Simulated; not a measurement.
# MgF2 with Cl replacing F: gradients before and after relaxing the atoms

Start: a supercell of MgF2 (rutile type, P4_2/mnm) built from a structure deposited in the COD, with all atoms left at the host's positions.

```xyz
36
Lattice="4.6250 4.6250 0.0000 -4.6250 4.6250 0.0000 0.0000 0.0000 9.1560" Properties=species:S:1:pos:R:3 pbc="T T T"
Mg    0.0000    0.0000    0.0000
Mg    0.0000    0.0000    3.0520
Mg    0.0000    0.0000    6.1040
Mg    0.0000    4.6250    0.0000
Mg    0.0000    4.6250    3.0520
Mg    0.0000    4.6250    6.1040
Mg    2.3125    2.3125    1.5260
Mg    2.3125    2.3125    4.5780
Mg    2.3125    2.3125    7.6300
Mg   -2.3125    2.3125    1.5260
Mg   -2.3125    2.3125    4.5780
Mg   -2.3125    2.3125    7.6300
Cl    1.4014    1.4014    0.0000
F     1.4014    1.4014    3.0520
F     1.4014    1.4014    6.1040
F     1.4014    6.0264    0.0000
F     1.4014    6.0264    3.0520
F     1.4014    6.0264    6.1040
F     0.9111    3.7139    1.5260
F     0.9111    3.7139    4.5780
F     0.9111    3.7139    7.6300
F    -3.7139    3.7139    1.5260
F    -3.7139    3.7139    4.5780
F    -3.7139    3.7139    7.6300
F     3.2236    3.2236    0.0000
F     3.2236    3.2236    3.0520
F     3.2236    3.2236    6.1040
F    -1.4014    3.2236    0.0000
F    -1.4014    3.2236    3.0520
F    -1.4014    3.2236    6.1040
F    -0.9111    5.5361    1.5260
F    -0.9111    5.5361    4.5780
F    -0.9111    5.5361    7.6300
F    -0.9111    0.9111    1.5260
F    -0.9111    0.9111    4.5780
F    -0.9111    0.9111    7.6300
```

Sites (sets of like atoms) are named by element and the number of their first atom in this list.

The numbers come from a DFT calculation (PBE, plane waves and PAW, scalar-relativistic, 420 eV cutoff, Γ-centred 3×3×2 k-points, Fermi–Dirac smearing 0.01 eV).

The largest force at the start is 5.7 eV/Å. Relaxing the ions at fixed cell moves them by 0.293 Å at most (atom 1, Mg) and 0.114 Å rms.

```csv
site,atom,moved (Å),first shell before,first shell after,V_zz before (10²¹ V/m²),η before
Mg1,1,0.293,"1 Cl at 1.98 Å, 5 F at 1.98–2.00 Å","5 F at 1.81–2.03 Å, 1 Cl at 2.17 Å",-2.10,0.52
Mg2,2,0.049,6 F at 1.98–2.00 Å,6 F at 1.96–1.99 Å,0.73,0.22
Mg4,4,0.001,6 F at 1.98–2.00 Å,6 F at 1.98–2.03 Å,0.74,0.29
Mg7,7,0.220,"5 F at 1.98–2.00 Å, 1 Cl at 2.00 Å","5 F at 1.91–1.99 Å, 1 Cl at 2.29 Å",-1.74,0.34
Mg8,8,0.023,6 F at 1.98–2.00 Å,6 F at 1.96–1.98 Å,0.73,0.24
Cl,13,0.106,3 Mg at 1.98–2.00 Å,3 Mg at 2.17–2.29 Å,-1.95,0.94
F19,19,0.101,3 Mg at 1.98–2.00 Å,3 Mg at 1.97–2.03 Å,-4.82,0.32
F22,22,0.179,3 Mg at 1.98–2.00 Å,3 Mg at 1.98–2.03 Å,-5.00,0.36
F25,25,0.118,3 Mg at 1.98–2.00 Å,3 Mg at 1.81–1.96 Å,-4.45,0.12
F28,28,0.004,3 Mg at 1.98–2.00 Å,3 Mg at 1.98–2.02 Å,-4.91,0.34
```

**Question.** How do the gradients change?

**Answer.** 

```csv
site,atom,V_zz after,η after,change of V_zz
Mg1,1,-2.72,0.42,-0.62
Mg2,2,0.67,0.85,-0.06
Mg4,4,0.99,0.30,+0.25
Mg7,7,-0.92,0.64,+0.82
Mg8,8,-0.32,0.81,–
Cl,13,-4.79,0.05,-2.84
F19,19,-4.99,0.42,-0.17
F22,22,-5.05,0.34,-0.05
F25,25,-4.16,0.93,+0.29
F28,28,-5.18,0.38,-0.27
```

The largest change of V_zz along a kept axis is on Cl, from -1.95 to -4.79. In per cent, |V_zz| changes by -47 to +34 on Mg, +145 on Cl, -6 to +5 on F (all sites that start above 0.5, bar those whose gradient vanishes or changes sign or whose main axis turns by over 40°). Where |V_zz| stays above 0.1 and the axes keep their order, η moves most on Cl, from 0.94 to 0.05. On F25, Mg4 V_xx and V_yy change places (or their axes turn by over 50°), so the two values of η hide a larger change. On Mg8 the largest principal value lies along another axis in the second run, so the two V_zz can't be compared directly. The table leaves out 10 of the 20 sites, with |V_zz| up to 5.00; their tensors move by 0.84 at most along any direction. The statements above cover all sites. The host's own positions weren't relaxed first, so part of the change far from the defect can be the host's relaxation.

The defect repeats with the cell of 36 atoms, so it feels its images: sites between two images don't show the values beside a lone defect, and zeros or small values of η there can come from the images' arrangement. F and Mg carry a gradient in the pure host already, so the values there aren't the defect's effect alone.
Before: The cell keeps the host's lattice, where the PBE pressure is 10 GPa. The neighbours have not yet relaxed around the defect (largest force 5.7 eV/Å), so the values at and beside it are those of a strained start, not of the defect in a real crystal.
After: The relaxation keeps the site symmetry mm2 of the start, so the impurity can move only along its axis; a start off the site could end lower. The cell keeps the host's lattice, where the PBE pressure is 9 GPa.

Cost: of two timed runs behind this (inputs of 36 atoms), the shorter took 43 s of wall time and the longer 3.1 min, on one thread of AMD EPYC 9R14 (Zen 4). Launch command: `dft run input.yaml --threads 1 --pin off --max-ram 3072MiB --backend cpu --events-out ev --progress --plain --runs-dir out`. The machines were shared with other jobs. The program was a development build.
